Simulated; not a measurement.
# ZrPbO$_{3}$: moving Zr off its site

ZrPbO$_{3}$, Amm2, a = 4.116 Å, b = 5.861 Å, c = 5.995 Å. The structure is a COD entry; whether it is the stable form wasn't checked. The program: PBEsol, PAW, 420 eV, Γ-centred 6×6×6 mesh on 5 atoms, Gaussian smearing 0.05 eV; no spin polarisation.

```xyz
5
Lattice="4.1160 0.0000 0.0000 0.0000 2.9305 2.9974 0.0000 -2.9305 2.9974" Properties=species:S:1:pos:R:3 pbc="T T T"
Zr    2.0580    0.0000    2.9511
Pb    0.0000    0.0000    0.2984
O     2.0580   -1.5605    4.2229
O     2.0580    1.5605    4.2229
O     0.0000    0.0000    2.6504
```

Atom 1 (Zr) moves by x along the unit vector (0.000, 0.000, 1.000), with its periodic images; all else is held. y is the free energy of the cell over the start, F the force along the path summed over the moved atoms.

```
  x (Å) y (meV) F (eV/Å)
-0.1000        ?         ?
-0.0750     30.5      0.78
-0.0500     13.9      0.54
-0.0250      3.6      0.28
 0.0000      0.0      0.00
 0.0250      3.7     -0.30
 0.0500     15.4     -0.64
 0.0750     35.7     -1.00
 0.0875     49.3     -1.19
 0.1000     65.4     -1.39
```

Q: Fit y = c2 x² + c3 x³ + c4 x⁴ to the energies of the other rows, give the force constant, and predict energy and force of the missing row.

A: Least squares on the rows shown. y = 5833 x² + 6144 x³ + 9135 x⁴. The force constant is 2 c2 = 11.7 eV/Å² (for all images moving together, not for a lone atom). The force −dy/dx at the missing row is 1.02 eV/Å (computed 1.00). At x = -0.1000 the fit asked for gives 53.1 meV. The run gave 52.7 meV, so the fit is 0.4 meV too high, a small miss on the scale of the series.

Spin–orbit coupling is left out, which can shift energies with elements as heavy as these.

Cost: 10 runs of about 1.5 core-minutes in all, on Arm Neoverse V2 (shared hosts).